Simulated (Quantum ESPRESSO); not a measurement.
## CdI2 under changes of volume

One of the cells (35.663 Å³/atom); the others are scaled copies at fixed shape and fractional positions:

```xyz
3
Lattice="4.2440 0.0000 0.0000 -2.1220 3.6754 0.0000 0.0000 0.0000 6.8590" Properties=species:S:1:pos:R:3 pbc="T T T"
I     2.1220    1.2251    5.1497
I     0.0000    2.4503    1.7093
Cd    0.0000    0.0000    0.0000
```

- Program: Quantum ESPRESSO 7.5
- Functional: LDA
- Potentials or basis: GBRV 1.5 LDA
- Cutoff: 612 eV
- Density cutoff: 4898 eV
- k mesh: 7 × 7 × 4
- Occupations: fermi-dirac, width 0.05 eV
- Spin: no spin polarisation

```tsv
volume (Å³/atom)	energy over the lowest point (meV/atom)	pressure (GPa)	gap on the mesh (eV)
33.523	0.61	0.5	2.26
34.237	0.00	-0.3	2.25
34.950	?	?	?
35.663	9.14	-1.7	2.19
36.377	18.08	-2.3	2.13
37.090	29.47	-2.8	2.07
37.803	43.05	-3.3	2.02
```

Problem. What does the run at 34.950 Å³/atom give?

Solution. Energy over the lowest point 2.97 meV/atom; pressure -1.1 GPa; gap on the mesh 2.23 eV.

Worked out: A Birch-Murnaghan fit of order 3 (a polynomial in V^(-2/3)) to the other rows has its minimum at 33.99 Å³/atom with B0 = V·E''(V) = 40 GPa and B' = 4.9 at fixed shape and positions, which overstates the stiffness. It gives 2.99 meV/atom at 34.950 Å³/atom, against the run's 2.97, and -dE/dV = -1.0 GPa, against -1.1. A parabola through the other rows of the gap, of slope -1.59 eV per unit of ln V there, gives 2.22 eV, against the run's 2.23.

Energies are extrapolated to zero smearing.

Caveats: spin-orbit coupling is left out, which moves the levels of the heavy elements; an odd mesh through Γ misses points on the zone boundary, where band edges often lie.

Timing: 7 timed runs behind this (LDA single point; inputs of 3 atoms) took 17 to 18 s of wall time each (median 18 s), on 2 MPI ranks of Intel Xeon 6975P-C (Granite Rapids). Launch command: `OMP_NUM_THREADS=1 mpirun -n 2 pw.x -nk 2 -in pw.in > pw.out`. The hosts were shared, so the times are rough.
